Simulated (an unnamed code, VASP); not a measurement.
Given: the input of a run of the unnamed code on Cu3Au (Auricupride).

Contents of input.yaml:

```yaml
crystal:
  lattice:
    - [3.74, 0.0, 0.0]
    - [0.0, 3.74, 0.0]
    - [0.0, 0.0, 3.74]
  atoms:
    - { symbol: Au, position: [0.0, 0.0, 0.0] }
    - { symbol: Cu, position: [0.5, 0.5, 0.0] }
    - { symbol: Cu, position: [0.5, 0.0, 0.5] }
    - { symbol: Cu, position: [0.0, 0.5, 0.5] }
hamiltonian:
  xc: lda
  pseudopotentials: { kind: paw, paw: { folder: soft_1 } }
kpoints:
  mp_grid: { grid: [7, 7, 7] }
scf:
  occupations: { method: fermi_dirac, width: 0.05 }
output:
  forces: true
  stress: true
  eigenvalues: true
relax:
  f_tol: 0.01
  max_steps: 40
  cell: { stress_tol: 0.05 }
```

Potentials or basis: unnamed-code PAW soft_1.

Command:

```console
$ dft run input.yaml --threads 2 --pin off --max-ram 5632MiB --backend cpu --events-out ev --progress --plain --runs-dir out
```

Question: Translate it to VASP 6.6.1. Potentials there: VASP PAW LDA potentials, release 64 (Au, Cu).

Answer: As run (the cutoff follows the program's own potentials):

Contents of INCAR:

```
PREC = Accurate
ENCUT = 600
EDIFF = 1E-6
ISMEAR = -1
SIGMA = 0.05
LREAL = F
LASPH = T
NELM = 100
ALGO = Normal
ISIF = 3
LWAVE = F
LCHARG = F
IBRION = 2
NSW = 60
EDIFFG = -0.02
```

File KPOINTS:

```
regular mesh
0
Gamma
  7 7 7
```

The input POSCAR:

```
Cu3Au
1.0
    3.7400000000      0.0000000000      0.0000000000
    0.0000000000      3.7400000000      0.0000000000
    0.0000000000      0.0000000000      3.7400000000
Au Cu
1 3
Direct
    0.0000000000      0.0000000000      0.0000000000
    0.5000000000      0.5000000000      0.0000000000
    0.5000000000      0.0000000000      0.5000000000
    0.0000000000      0.5000000000      0.5000000000
```

Potentials or basis: VASP PAW LDA potentials, release 64 (Au, Cu).

Command:

```console
$ cat potpaw_LDA.64/Au/POTCAR potpaw_LDA.64/Cu/POTCAR > POTCAR
$ mpirun -np 1 vasp_std > vasp.out
```

Both were run:

|  | VASP | unnamed code | unnamed code less VASP |
| --- | --- | --- | --- |
| gap on the k mesh at the Fermi level, each at its own relaxed structure (eV) | none | none | - |
| relaxed volume (Å³/atom) | 12.42 | 12.36 | -0.058 |
| relaxed cell length with the largest relative difference (Å) | 3.676 | 3.670 | -0.0057 |
| energy change over the relaxation (meV/atom) | -19 | -22 | -3.4 |

A gap of «none» marks a metal or a gap that the smearing closes. The two sets of potentials don't hold the same shells in valence.

Caveats: the plane-wave basis is chosen anew once the cell has moved, so the energies of steps on either side of that aren't comparable (unnamed code); the PAW data sets come from PBE, with cores solved anew for the run's functional, which leaves a small shift of forces and pressure (unnamed code). Spin-orbit coupling is left out, which matters for the levels of Au. Zero-point motion and thermal expansion aren't in these numbers. LDA usually gives volumes a few per cent too small.

How long it took:

|  | unnamed code | VASP |
| --- | --- | --- |
| wall time | 11 s | not given |
| run on | 2 threads | 1 core |
| processor | Intel Xeon Platinum 8259CL (Skylake/Cascade Lake) | Intel Xeon Platinum 8375C (Ice Lake) |
| launch command | `dft run input.yaml --threads 2 --pin off --max-ram 5632MiB --backend cpu --events-out ev --progress --plain --runs-dir out` | `mpirun -np 1 vasp_std > vasp.out` |

Each run was timed once on a host shared with other jobs, which can slow it. The unnamed code's time covers its whole relaxation, of 5 steps. The unnamed code was a development build. These times show the scale of the cost.
